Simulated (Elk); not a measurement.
Polar Kerr spectrum of LiTiS₂ (R-3m)

```
Li Ti S
1.0
     1.75607    1.01387    6.06539
    -1.75607    1.01387    6.06539
     0.00000   -2.02774    6.06539
Li Ti S
1 1 2
Direct
  0.50000 0.50000 0.50000
  0.00000 0.00000 0.00000
  0.74541 0.74541 0.74541
  0.25459 0.25459 0.25459
```

The geometry is a structure from the Materials Project, held fixed and not relaxed.

Functional, mesh and filling: PBE, 8×8×8 k mesh, Fermi–Dirac smearing of 0.05 eV. Elk is version 11.2.3 with local patches, all-electron APW+lo. Site moments are integrated in spheres about the atoms. Seed fields start moments on Ti2↑.

Spin–orbit coupling is on, with moments along z. The ground state is converged again, to looser thresholds, on a 13×13×13 mesh, where the moments are read and the optical conductivity of independent particles is summed with a Lorentzian width of 0.4 eV and a Drude term of the same width. θ + iε = −σxy/(σxx √(1 + 4πiσxx/ω)) for light along z, polarised along x, and the spin magnetisation along +z, which has the majority spins' angular momentum along −z.

```tsv
ħω (eV)	rotation θ (°)	ellipticity ε (°)	Re σxx (10¹⁵ s⁻¹)	ω Im σxy (10³⁰ s⁻²)
0.30	0.000	-0.010	2.92	0.000
0.60	+0.007	-0.031	1.94	-0.001
0.90	+0.053	-0.056	1.41	-0.006
1.20	+0.144	+0.015	1.18	-0.013
1.50	+0.062	+0.156	1.19	-0.022
1.80	-0.067	+0.110	1.38	-0.023
2.10	-0.090	+0.006	1.60	-0.003
2.39	-0.008	-0.027	1.75	+0.009
2.69	+0.011	+0.016	1.79	-0.006
2.99	-0.007	+0.030	1.85	-0.016
3.29	-0.017	+0.028	2.15	-0.024
3.59	-0.024	+0.030	2.84	-0.040
3.89	-0.045	+0.026	3.75	-0.046
4.19	-0.057	-0.001	4.55	+0.015
4.49	-0.044	-0.029	4.93	+0.081
4.79	-0.014	-0.035	4.98	+0.070
5.09	+0.003	-0.020	4.86	+0.024
5.39	+0.004	0.000	4.54	-0.005
5.69	-0.013	+0.011	4.12	+0.007
5.99	-0.030	+0.003	3.73	+0.032
6.29	-0.038	-0.020	3.39	+0.051
6.59	-0.011	-0.038	3.17	+0.039
6.88	+0.003	-0.018	3.22	+0.016
```

**Question.** What spin and orbital moments go with this spectrum?

**Answer.** Site moments (μB): Li1 0.00, Ti2 0.43, S3 -0.01, S4 -0.01. Cell moment 0.55 μB. Orbital moments in the spheres (μB, signed like the spin moments): Li1 0.000, Ti2 -0.007, S3 0.000, S4 0.000.

Elk makes no search for lower states. An unnamed-code run of the same cell ends with similar spin moments, but no second code checked the orbital moments or the optical spectrum, which moves with the basis, the empty states and the mesh. These are results for the start and cell typed. The real compound can order otherwise, in a larger cell, or not at all, since semilocal functionals at zero temperature often overstate magnetism.

Timing: the Elk run behind this (4 atoms in its input) took 16 min of wall time on 2 threads of Intel Xeon 6975P-C (Granite Rapids). Launch command: `OMP_NUM_THREADS=2 elk`. The host was shared with other jobs, which can slow a run.
